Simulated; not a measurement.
Run this with the program through its Python package and show what comes out.

Script `cleave.py`:
```python
"""Cleavage curve of SnPbO3."""

import logging
import sys

import dft
import numpy as np

logging.basicConfig(stream=sys.stdout, format="%(levelname)s:%(name)s:%(message)s")
log = logging.getLogger("calc")
log.setLevel(logging.INFO)

SCF_TOL = 1e-08
SIGMA = 0.15
XC = "lda"
KGRID = (4, 4, 4)

vectors0 = np.array([
    [4.12767, 0.0, 0.0],
    [0.0, 4.12767, 0.0],
    [0.0, 0.0, 4.12767],
])
sites = [
    ("Sn", (0.5, 0.5, 0.5)),
    ("Pb", (0.0, 0.0, 0.0)),
    ("O", (0.5, 0.5, 0.0)),
    ("O", (0.5, 0.0, 0.5)),
    ("O", (0.0, 0.5, 0.5)),
]


def on_lattice(cell):
    crystal = dft.Crystal(lattice=dft.Lattice.of(cell))
    for symbol, position in sites:
        crystal = crystal.atom(symbol, position)
    return crystal

block = on_lattice(vectors0).supercell(1, 1, 1).resolved()
cell0 = np.array(block.lattice.vectors)
xyz = np.array([site.position for site in block.sites]) @ cell0
normal = np.cross(cell0[0], cell0[1])
area = np.linalg.norm(normal)
normal *= np.sign(normal @ cell0[2]) / area
# the atoms stay where they are; only the third vector changes
energies = []
for amount in [0, 1.0, 2.0, 3.0, 5.0]:
    cell = cell0.copy()
    cell[2] += amount * normal
    moved = dft.Crystal(lattice=dft.Lattice.of(cell))
    for site, fraction in zip(block.sites, xyz @ np.linalg.inv(cell)):
        moved = moved.atom(site.symbol, fraction)
    calc = (
        moved.calculation()
        .scf(tolerance=SCF_TOL)
        .occupations(dft.OccupationsMethod.FERMI_DIRAC, width=SIGMA)
        .functional(XC)
        .pseudopotentials("paw")
        .kpoints(*KGRID)
    )
    energies.append(calc.run(threads=1, pin="off").report["free_energy_ev"])
    log.info(f"gap {amount:4.2f} A: {(energies[-1] - energies[0]) / area * 16.02177:8.4f} J/m^2")
```

Running `python cleave.py` prints:
```text
DeckWarning: basis.ecutwfc = 420 eV, auto-derived from the records' recommended cutoffs: set by Sn (normal level)
INFO:calc:gap 0.00 A:   0.0000 J/m^2
INFO:calc:gap 1.00 A:   1.6837 J/m^2
INFO:calc:gap 2.00 A:   2.2763 J/m^2
INFO:calc:gap 3.00 A:   2.4127 J/m^2
INFO:calc:gap 5.00 A:   2.4491 J/m^2
```
(Warnings from the package without file and line.)

Caveats:
- Spin-orbit coupling, left out here, can change this gap by several tenths of an eV, and inverted bands can meet off the mesh.
- This cell is a computed structure, which may not be the phase found in nature.
- Levels are Kohn-Sham eigenvalues on this mesh, without spin-orbit coupling.
- The atoms are held rigidly, so these energies lie above those of relaxed faces or faults.
- It ran for 26 s on 1 thread of Arm Neoverse V1, with other jobs on the host, peak memory 0.44 GiB.

(Lines on the test bed's own set-up are left out of the output.)
